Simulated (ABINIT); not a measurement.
Crystal: Al2O3.

```
CELL_PARAMETERS angstrom
4.61378 0.00000 0.00000
0.00000 9.56328 0.00000
0.00000 0.00000 3.11986
ATOMIC_POSITIONS crystal
Al 0.98298 0.82457 0.00000
Al 0.01702 0.17543 0.00000
Al 0.48297 0.67543 0.50000
Al 0.51702 0.32457 0.50000
O 0.50000 0.50000 0.50000
O 0.12363 0.75305 0.50000
O 0.37637 0.25305 0.00000
O 0.62364 0.74695 0.00000
O 0.00000 0.00000 0.00000
O 0.87636 0.24695 0.50000
```

Measurements of this composition are mostly on another form, of space group No. 167.

- Program: ABINIT 10.8.3 (patched build)
- Task: single point
- Functional: PBE
- Potentials or basis: JTH PAW PBE v2.0
- Cutoff: 626 eV
- k mesh: 6 × 3 × 9
- Occupations: fermi-dirac, width 0.05 eV
- Spin: no spin polarisation

On this cell: pressure 0.5 GPa; largest force 0.184 eV/Å; band gap on the k mesh 3.50 eV, direct.

The same run follows on a disturbed copy (atoms moved at random, drawn with an rms of 0.05 Å):

```
Al O
1.0
     4.61378    0.00000    0.00000
     0.00000    9.56328    0.00000
     0.00000    0.00000    3.11986
Al O
4 6
Direct
  0.98535 0.82117 0.00856
  0.02608 0.17684 0.99332
  0.47141 0.67473 0.49208
  0.51547 0.32469 0.48458
  0.50076 0.49596 0.50223
  0.12932 0.75132 0.49037
  0.37415 0.25590 0.99138
  0.62863 0.74332 0.00436
  0.00605 0.00131 0.98689
  0.88235 0.24401 0.51834
```

Task: What does the disturbed cell give?

Result: The energy moves by +27.1 meV/atom; pressure 1.4 GPa; largest force 2.191 eV/Å; band gap on the k mesh 3.23 eV, indirect (least direct gap 3.23 eV).

Forces in eV/Å, atoms in the order of the input:
```
Al  -0.292  1.470 -0.887
Al  -0.407 -0.449  1.186
Al   1.543 -1.162  0.499
Al   0.710 -1.352  0.462
O   -0.160  2.185 -0.002
O   -0.678  0.150  0.904
O    0.393 -0.133 -0.042
O   -0.153  0.043 -0.551
O   -0.001 -1.484  0.118
O   -0.955  0.732 -1.687
```

Stress tensor (GPa, compression positive):
```
 3.82 -0.42  1.13
-0.42  1.82 -1.78
 1.13 -1.78 -1.56
```

Caveats: an odd mesh through Γ misses points on the zone boundary, where band edges often lie; the atomic spheres overlap.

Cost: of two timed runs behind this (PBE single point; inputs of 10 atoms), the shorter took 3.5 min of wall time and the longer 9.7 min, on one thread of Intel Xeon 6975P-C (Granite Rapids). Launch command: `abinit run.abi > log 2>&1`. The hosts were shared with other jobs.
